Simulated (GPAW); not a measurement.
# CoPd (R-3m) in GPAW: equation of state with LDA

Aim: the equation of state of CoPd with LDA.

All numbers are computed with GPAW 26.7.0; they aren't measurements. Logs are shortened: lines on timing, memory, paths and dates and some standing lists are left out, and cuts for length are marked. The log counts tension as positive stress, the text compression.

### Step 1. The structure

Symmetry: R-3m, No. 166, trigonal system. The conventional cell has a = 2.692 Å, b = 2.692 Å, c = 12.882 Å, α = 90.00°, β = 90.00°, γ = 120.00°. Around Pd (site symmetry -3m) lie 6 Co at 2.65 Å and 6 Pd at 2.69 Å. Co (site symmetry -3m) is surrounded by 6 Pd at 2.65 Å and 6 Co at 2.69 Å.

The cell comes from a database or a generator and needn't be the stable form of this composition.

### Step 2. Equation of state, LDA, collinear spin, ferromagnetic start

run.py

```python
from ase import Atoms
from ase.eos import EquationOfState
from ase.io import Trajectory
from ase.units import GPa
from ase.parallel import parprint
from gpaw import GPAW, PW

atoms = Atoms(['Pd', 'Co'],
              cell=[[1.3459330638, 0.7770748167, 4.2939193827],
                    [-1.3459330638, 0.7770748167, 4.2939193827],
                    [0.0, -1.5541496334, 4.2939193827]],
              scaled_positions=[[0.5, 0.5, 0.5],
                                [0.0, 0.0, 0.0]],
              pbc=True)
atoms.set_initial_magnetic_moments([0.0, 2.0])

traj = Trajectory('eos.traj', 'w')
volumes, energies = [], []
for x in [0.94, 0.96, 0.98, 1.0, 1.02, 1.04, 1.06]:
    a = atoms.copy()
    a.set_cell(atoms.cell * x**(1 / 3), scale_atoms=True)
    calc = GPAW(mode=PW(600),
                xc='LDA',
                kpts={'size': (8, 8, 8), 'gamma': True},
                occupations={'name': 'fermi-dirac', 'width': 0.05},
                nbands=25,
                convergence={'density': 1e-05, 'energy': 1e-05},
                maxiter=150,
                txt=f'eos-{x:.2f}.txt')
    a.calc = calc
    energies.append(a.get_potential_energy(force_consistent=True))
    volumes.append(a.get_volume())
    p = -a.get_stress()[:3].mean() / GPa
    calc.write(f'eos-{x:.2f}.gpw')
    traj.write(a)
    parprint(f'{x:.2f} {volumes[-1]:10.4f} A^3 {energies[-1]:14.6f} eV {p:9.3f} GPa', flush=True)

v0, e0, B = EquationOfState(volumes, energies, eos='birchmurnaghan').fit()
parprint(f'V0 = {v0:.4f} A^3, E0 = {e0:.6f} eV, B0 = {B / GPa:.2f} GPa')
```

Potentials or basis: the program's PAW data sets (release 1.2.1) made for this functional, pw.

Command:

```console
OMP_NUM_THREADS=1 mpirun -n 4 gpaw python run.py
```

What it wrote:

```text
__  _  _
 | _ |_)|_||  |
 |__||  | ||/\| - 26.7.0

Input parameters:
  mode=PW(ecut=600.0),
  convergence={'density': 1e-05, 'energy': 1e-05},
  kpts=MonkhorstPack(size=(8, 8, 8), gamma=True),
  maxiter=150,
  nbands=25,
  occupations=Occupations(name='fermi-dirac', width=0.05),
  xc=XC(name='LDA')

Diagonalizing LCAO Hamiltonian
Converting LCAO to pw mode

       Pd

       Co

Atoms  # Å, Bohr magnetons
|   | symbol |         x |        y |        z |    initial magnetic moments |
|---|--------|-----------|----------|----------|-----------------------------|
| 0 |     Pd | -0.000000 | 0.000000 | 6.353829 | ( 0.0000,  0.0000,  0.0000) |
| 1 |     Co |  0.000000 | 0.000000 | 0.000000 | ( 0.0000,  0.0000,  2.0000) |

Unit cell  # Å
| periodic |         x |         y |        z |  lengths |    angles |
|----------|-----------|-----------|----------|----------|-----------|
|      yes |  1.327743 |  0.766573 | 4.235886 | 4.504805 | 34.283798 |
|      yes | -1.327743 |  0.766573 | 4.235886 | 4.504805 | 34.283798 |
|      yes |  0.000000 | -1.533145 | 4.235886 | 4.504805 | 34.283798 |

Number of symmetries: 12
Symmetry operations  # r_c * U_cc + t_c -> r_c
|    | kind |            matrix            |
|----|------|------------------------------|
|  0 |  E   |  1, 0, 0,  0, 1, 0,  0, 0, 1 |
|  1 |  σ   |  1, 0, 0,  0, 0, 1,  0, 1, 0 |
|  2 |  σ   |  0, 1, 0,  1, 0, 0,  0, 0, 1 |
|  3 |  C3  |  0, 1, 0,  0, 0, 1,  1, 0, 0 |
|  4 |  C3  |  0, 0, 1,  1, 0, 0,  0, 1, 0 |
|  5 |  σ   |  0, 0, 1,  0, 1, 0,  1, 0, 0 |
|  6 |  C2  |  0, 0,-1,  0,-1, 0, -1, 0, 0 |
|  7 |  S6  |  0, 0,-1, -1, 0, 0,  0,-1, 0 |
|  8 |  S6  |  0,-1, 0,  0, 0,-1, -1, 0, 0 |
|  9 |  C2  |  0,-1, 0, -1, 0, 0,  0, 0,-1 |
| 10 |  C2  | -1, 0, 0,  0, 0,-1,  0,-1, 0 |
| 11 |  i   | -1, 0, 0,  0,-1, 0,  0, 0,-1 |

BZ-sampling:
  Number of BZ points: 512
  Number of IBZ points: 65

  Monkhorst-Pack size: [8, 8, 8]
  Monkhorst-Pack shift: [0.0625, 0.0625, 0.0625]

K-points  # in reciprocal-cell coordinates
|     |                                coordinates |     weight |
|-----|--------------------------------------------|------------|
|   0 | (  0.00000000,   0.00000000,   0.00000000) | 0.00195312 |
|   1 | (  0.12500000,   0.00000000,  -0.12500000) | 0.01171875 |
|   2 | (  0.12500000,   0.00000000,   0.00000000) | 0.01171875 |
|   3 | (  0.12500000,   0.12500000,  -0.12500000) | 0.01171875 |
|   4 | (  0.12500000,   0.12500000,   0.00000000) | 0.01171875 |
|   5 | (  0.12500000,   0.12500000,   0.12500000) | 0.00390625 |
|   6 | (  0.25000000,  -0.12500000,  -0.12500000) | 0.01171875 |
|   7 | (  0.25000000,   0.00000000,  -0.25000000) | 0.01171875 |
|   8 | (  0.25000000,   0.00000000,  -0.12500000) | 0.02343750 |
|   9 | (  0.25000000,   0.00000000,   0.00000000) | 0.01171875 |
| ... |                                            |            |
|  64 | (  0.50000000,   0.50000000,   0.50000000) | 0.00195312 |

Plane wave coefficients: 880
Cutoff: 600.0 eV

Spin-components: 2 (collinear spins)
Bands:           25
Projectors:      12
Spin-degeneracy: 1
Datatype:        complex128

Parallelization:
  kpt:    4
  domain: 1
  band:   1

Density:
  Valence electrons: 25.0
  Components: 2
  Grid points: [27 27 27]
  Charge: 0.0  # |e|

Potential:
  Grid points: [27 27 27]

species:
  Pd:
    name:    Palladium
    Z:       46.0
    valence: 16
    core:    30
    charge:  0.0  # [|e|]
    compensation charges:
      type: gauss
      rc: 0.38  # [Å]
      lmax: 2
    cutoffs:
      filter: 2.38  # [Å]
      core: 2.28  # [Å]
    projectors
    | kind |    occ | energy [eV] | rcut [Å] |
    |------|--------|-------------|----------|
    |   5s |  0.000 |      -3.604 |    1.228 |
    |   4p |  6.000 |     -51.371 |    1.360 |
    |   5p |  0.000 |      -0.356 |    1.360 |
    |   4d | 10.000 |      -4.308 |    1.228 |
    |    s |        |      23.607 |    1.228 |
    |    d |        |      22.904 |    1.228 |

    Using partial waves for Pd as LCAO basis

  Co:
    name:    Cobalt
    Z:       27.0
    valence: 9
    core:    18
    charge:  0.0  # [|e|]
    compensation charges:
      type: gauss
      rc: 0.32  # [Å]
      lmax: 2
    cutoffs:
      filter: 1.87  # [Å]
      core: 2.55  # [Å]
    projectors
    | kind |    occ | energy [eV] | rcut [Å] |
    |------|--------|-------------|----------|
    |   4s |  2.000 |      -5.672 |    1.005 |
    |   4p |  0.000 |      -1.387 |    1.058 |
    |   3d |  7.000 |      -8.461 |    1.005 |
    |    s |        |      21.539 |    1.005 |
    |    p |        |      25.825 |    1.058 |
    |    d |        |      18.750 |    1.005 |

    Using partial waves for Co as LCAO basis

Reference energy: -174936.344802  # eV

eigensolver:
  PPCG
  Converge bands: occupied
  niter=2

density mixing:
  MSR1-Mixer
  Pratt-step length: 0.05
  Maximum mixing coefficient: 0.75
  Old densities: 10
  SVD Regularization: 0.005
  Good broyden scale: 1.0
  Trust region scale: 1.0
  Backstep threshold: 4.0
  History deletion threshold: 6.0
  Fourier metric: weight=20.0, sigma=0.015

occupation numbers:
  Fermi-Dirac:
    width: 0.0500  # eV

poisson solver:
  ecut: 4800.0  # eV

xc functional:
  name: None

convergence criteria:
- Maximum integral of absolute [dens]ity change: 1e-05 electrons / valence electron
- Maximum [total energy] change in last 3 cyles: 1e-05 eV / valence electron
- Maximum integral of absolute [eigenst]ate change: 4e-08 eV^2 / valence electron
maximum number of iterations: 150

SCF iterations
|iter     | |      energy | eigst |  dens |  magmom |
|---------|-|-------------|-------|-------|---------|
|iter:   1| |  -24.235344 | +0.18 |       |  +2.0017|
|iter:   2| |  -16.028290 | -1.41 | -0.48 |  +1.9191|
|iter:   3| |  -14.913927 | -1.78 | -0.79 |  +1.8919|
|iter:   4| |  -14.865868 | -1.79 | -1.09 |  +1.9516|
|iter:   5| |  -14.385665 | -2.17 | -0.97 |  +1.9638|
|iter:   6| |  -14.372167 | -3.59 | -1.52 |  +2.0174|
|iter:   7| |  -14.364061 | -3.29 | -1.59 |  +2.1365|
|iter:   8| |  -14.366776 | -3.94 | -1.97 |  +2.2207|
|iter:   9| |  -14.367390 | -4.76 | -2.36 |  +2.2494|
|iter:  10| |  -14.367275 | -5.83 | -2.82 |  +2.2491|
|iter:  11| |  -14.367268c| -6.34 | -3.26 |  +2.2507|
|iter:  12| |  -14.367275c| -7.58c| -3.59 |  +2.2523|
|iter:  13| |  -14.367276c| -7.76c| -3.76 |  +2.2520|
|iter:  14| |  -14.367276c| -7.63c| -4.32 |  +2.2517|
|iter:  15| |  -14.367276c| -8.82c| -4.91 |  +2.2516|
|iter:  16| |  -14.367276c| -9.44c| -5.34c|  +2.2516|

Converged in 16 steps
Energy contributions relative to reference atoms: (reference = -174936.344802)

Energy contributions:
  Kinetic:           5.431537
  Coulomb:          -8.309627
  Zero:             -0.248477
  External:          0.000000
  Xc:              -11.233233
  Entropy:          -0.014952
  Spinorbit:         0.000000
  ----------------------------
  Free energy:     -14.374752
  Extrapolated:    -14.367276

dipole moment: (0.000000, 0.000000, -34.399657)  # |e|*Ang

Total magnetic moment: (0.000000, 0.000000, 2.251598)

Local magnetic moments
|        x |        y |        z |
|----------|----------|----------|
| 0.000000 | 0.000000 | 0.369921 |  # Pd   0
| 0.000000 | 0.000000 | 1.896176 |  # Co   1

Fermi level: 9.799
Eigenvalues  # (at kpt = [0.000, 0.000, 0.000])
| band index |      eig [eV] | occ [0-1] |      eig [eV] | occ [0-1] |
|------------|---------------|-----------|---------------|-----------|
|          0 |       -40.714 |     1.000 |       -40.392 |     1.000 |
|        ... |               |           |               |           |
|          5 |         6.284 |     1.000 |         6.646 |     1.000 |
|          6 |         6.284 |     1.000 |         6.646 |     1.000 |
|          7 |         6.953 |     1.000 |         7.924 |     1.000 |
|          8 |         6.953 |     1.000 |         7.924 |     1.000 |
|          9 |         6.998 |     1.000 |         8.354 |     1.000 |
|         10 |         8.124 |     1.000 |         9.591 |     0.985 |
[... 8 lines left out ...]
|         19 |        30.899 |     0.000 |        31.269 |     0.000 |
|         20 |        34.734 |     0.000 |        34.760 |     0.000 |
|        ... |               |           |               |           |
|         24 |        35.157 |     0.000 |        35.617 |     0.000 |

No gap
No difference between direct/indirect transitions

Stress tensor  # eV/Ang^3
|        x |         y |         z |
|----------|-----------|-----------|
| 0.056923 |  0.000000 |  0.000000 |
| 0.000000 |  0.056923 | -0.000000 |
| 0.000000 | -0.000000 |  0.059730 |

# Writing to eos-0.96.gpw (mode='')
```

Wall time 5.3 min (4 MPI ranks of Arm Neoverse V2, shared host); peak memory 0.34 GiB.

Results:

| Property | Result |
| --- | --- |
| Equilibrium volume | 12.42 Å³/atom (rough: see the caveat) |
| Bulk modulus at fixed shape and positions | 239 GPa (rough) |

Energy against volume, from the lowest point:
```tsv
volume (Å³/atom)	energy (meV/atom)
12.665	0.00
12.934	11.10
13.203	28.98
13.473	52.75
13.742	81.62
14.012	114.97
14.281	152.23
```

Caveat: the minimum lies near or beyond the end of the volumes run; the cell was scaled at fixed shape and fractional positions, which overstates the stiffness of a crystal with free parameters, most of all of layers and chains; the program warned that so skewed a cell can give wrong results.
